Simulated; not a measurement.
Runs of the program on GeS2. Symmetry: P4_2/nmc, No. 137, tetragonal system. Conventional cell: a = 3.487 Å, b = 3.487 Å, c = 11.380 Å, α = 90.00°, β = 90.00°, γ = 90.00°. Around Ge (site symmetry -4m2) lie 4 S at 2.24 Å. S (site symmetry 2mm) has 2 Ge at 2.24 Å as nearest neighbours. Measurements of this composition are mostly on another form, of space group No. 14.

```csv
task,level,cell,points for each segment of the path,gap on the mesh (eV),pressure (GPa),relaxed volume (Å³/atom),largest force (eV/Å)
relaxation of cell and atoms,LDA,relaxed,-,0.96,0.0,20.75,-
band structure,PBE,as given,14,(b),2.5,-,0.31
band structure,PBEsol,as given,14,1.03,-0.1,-,0.16
relaxation of cell and atoms,PBE,relaxed,-,1.08,0.0,26.76,-
band structure,LDA,as given,14,(a),-1.9,-,0.03
```

Alike in all rows: potentials or basis built-in PAW; no spin polarisation; k mesh 8 × 8 × 3; cutoff (eV) 420; smearing fermi-dirac 0.05 eV.

Task: Estimate the missing entries.

Result: (a) 0.90; (b) 1.13.

Caveats: the PAW data sets come from PBE, with cores solved anew for the run's functional, which leaves a small shift of forces and pressure (some runs); odd divisions of the mesh miss points on the zone boundary, where band edges often lie, so the gap on the mesh can be too wide (some runs); the plane-wave basis is chosen anew once the cell has moved, so the energies of steps on either side of that aren't comparable (some runs); this functional lacks dispersion, which binds the layers, so the pressure and a relaxed spacing across them are unreliable (some runs); the volume moved by over 15 % (some runs); this functional lacks dispersion, which binds the layers, so the pressure and a relaxed spacing across them are unreliable, and here the layers came unbound (some runs).

A k mesh can miss the band edges, and the runs leave out spin-orbit coupling on Ge.

Wall time of the runs with 6 atoms in the input: PBE band structure, 17 s; PBEsol band structure, 18 s; LDA band structure, 26 s; LDA cell relaxation, 39 s; PBE cell relaxation, 71 s. They ran on one thread of Intel Xeon at 2.3 GHz. Launch command: `dft run input.yaml --threads 1 --pin off --max-ram 3584MiB --backend cpu --events-out ev --progress --plain --runs-dir out`. This isn't a like-for-like benchmark. The hosts were shared with other jobs. The program was a development build.
